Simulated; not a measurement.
## Barrier of one jump, H in Ti$_{2}$C

Computed with an electronic-structure code, DFT PBE, scalar-relativistic, plane waves, PAW. Settings: 420 eV cutoff, 5×5×5 k-mesh, Gaussian smearing of 0.10 eV, no spin polarisation.

Host crystal, relaxed:

```
Ti C
1.0
     1.54176    0.89013    4.82733
    -1.54176    0.89013    4.82733
     0.00000   -1.78027    4.82733
Ti C
2 1
Direct
  0.24531 0.24531 0.24531
  0.75469 0.75469 0.75469
  0.50000 0.50000 0.50000
```

In a supercell of 12 host sites, interstitial H hops to an equivalent place, moving 3.08 Å between the relaxed ends. Climbing-image nudged elastic band at fixed cell with images 0 (start) to 4 (end), the path measured over all atoms, converged to 0.05 eV/Å; the order of the saddle wasn't checked, and the small cell leaves errors of about a tenth of an eV. Zero-point motion and tunnelling, which matter for H, are left out. At the top the atom squeezes straight between two others, where symmetry can hold a band on a ridge, so a bent path, such as one by way of a neighbouring hole, may have a much lower barrier.

Supercell rows in host cell vectors: 1 1 -1; -1 1 1; 1 -1 1. H was set at (0.000, 0.000, 0.000) of the host cell.

At the relaxed start H has 6 Ti at 2.20 Å.

Q: How high is the barrier, and where does the atom pass?

A: 1.22 eV at image 2, where H has 2 Ti at 1.65 Å, 1 C at 2.59 Å, 1 C at 2.60 Å, 2 Ti at 2.64 Å, 2 Ti at 2.66 Å.

Cost: 1 run of about 15 core-minutes, on Arm Neoverse V2 (shared hosts).